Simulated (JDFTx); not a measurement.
AlRh:

```
Rh Al
1.0
     2.97732    0.00000    0.00000
     0.00000    2.97732    0.00000
     0.00000    0.00000    2.97732
Rh Al
1 1
Direct
  0.50000 0.50000 0.50000
  0.00000 0.00000 0.00000
```

The cell comes from a database or a generator and needn't be the stable form of this composition.

* Program: JDFTx 1.7.0 (patched build)
* Task: relaxation of cell and atoms
* Functional: SCAN
* Potentials or basis: SG15-PBE-1.2 with smoothed tails
* Cutoff: 1088 eV
* Density cutoff: 8708 eV
* k mesh: 3 × 3 × 3
* Occupations: fermi-dirac, width 0.05 eV
* Spin: no spin polarisation

At the start: pressure -6.5 GPa; volume 13.20 Å³/atom.

Question: Where does the relaxation end?

Answer: Over 5 steps the energy falls by 7.6 meV/atom and the volume is 12.83 Å³/atom (-2.8 %); space group Pm-3m (No. 221, to 0.05 Å).

Step by step:
| step | energy change (eV) | largest force (eV/Å) | pressure (GPa) | volume (Å³) |
| --- | --- | --- | --- | --- |
| 1 | 0.0000 | 0.0000 | -6.48 | 26.39 |
| 2 | -0.0037 | 0.0000 | -5.68 | 26.29 |
| 3 | -0.0152 | 0.0000 | 0.10 | 25.65 |
| 4 | -0.0152 | 0.0000 | 0.00 | 25.66 |
| 5 | -0.0152 | 0.0000 | 0.00 | 25.66 |

Final structure:
```
Rh Al
1.0
     2.94956    0.00000    0.00000
     0.00000    2.94956    0.00000
     0.00000    0.00000    2.94956
Rh Al
1 1
Direct
  0.50000 0.50000 0.50000
  0.00000 0.00000 0.00000
```

Caveat: the k mesh is coarse (spacing up to 0.70 Å⁻¹), so the values aren't converged; meta-GGA forces are noisy on this grid; the potentials were made for another functional, which shifts forces and pressure.

Cost: the SCAN cell relaxation behind this (2 atoms in its input) took 73 s of wall time on one thread of Intel Xeon Platinum 8259CL (Skylake/Cascade Lake). The command was `jdftx -c 1 -i AlRh.in -o AlRh.out`. The host was shared, so the time is rough.
